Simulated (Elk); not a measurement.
**Yb: a sweep of one setting**

```xyz
2
Lattice="3.8529 0.0000 0.0000 -1.9264 3.3367 0.0000 0.0000 0.0000 6.3770" Properties=species:S:1:pos:R:3 pbc="T T T"
Yb    1.9264    1.1122    4.7828
Yb    0.0000    2.2245    1.5943
```

Atoms are numbered in the order listed.

Conventional cell: a = 3.853 Å, b = 3.853 Å, c = 6.377 Å, α = 90.00°, β = 90.00°, γ = 120.00°. Yb (atom 1) has 12 Yb at 3.85 to 3.89 Å as nearest neighbours.

Structure from Materials Project entry mp-141 (possibly hypothetical), not relaxed further.

Where the f shell is localised, expect the real compound to differ from this run without U.

Spin–orbit coupling is left out, though it moves levels of the heavy atoms by tenths of an eV or more.

Sphere radii of the base run: Yb 2.80 bohr.

All numbers below come from DFT, PBE, all-electron APW+lo, Dirac cores, scalar-relativistic bands in Elk 11.2.3 with local patches.

Numerical set-up: a Γ-centred 9×9×5 k mesh, Fermi–Dirac smearing of 0.0816 eV, R·Kmax = 8 on the mean sphere radius, lmax = 10, no spin polarisation; no run of a second program bears this one out, and levels, gaps and moments can depend on Elk's basis and start. One setting is then changed at a time. Where lmaxapw falls under 7, lmaxo is cut to it too; an energy that falls with a smaller angular cutoff is a truncation error, not a better state.

```
  lmaxapw  free energy less the base's (meV/atom)  Vzz Yb1 (10²¹ V/m²)  Yb1 1s below the Fermi level (eV)  charge in the sphere of Yb1 (e)  loops  basis size at Γ
10 (base)                                     0.0                -1.68                           61166.99                           68.186     21              301
        4                                       ?                    ?                           61166.99                           68.186     22              301
        6                                    -2.2                -1.69                           61166.99                           68.186     21              301
       12                                     0.0                -1.68                           61166.99                           68.186     21              301
```

**Question.** Give the missing entry: row "4", column "free energy less the base's (meV/atom)".

**Answer.** -13.0.

**Question.** Fill in "Vzz Yb1 (10²¹ V/m²)" for the row "4".

**Answer.** -1.77.

Timing: 4 timed runs behind this (inputs of 2 atoms) took 33 to 59 s of wall time each, on one thread of Arm Neoverse N1 (where recorded). Launch command of the longest: `OMP_NUM_THREADS=1 elk`. Some hosts were shared with other jobs.
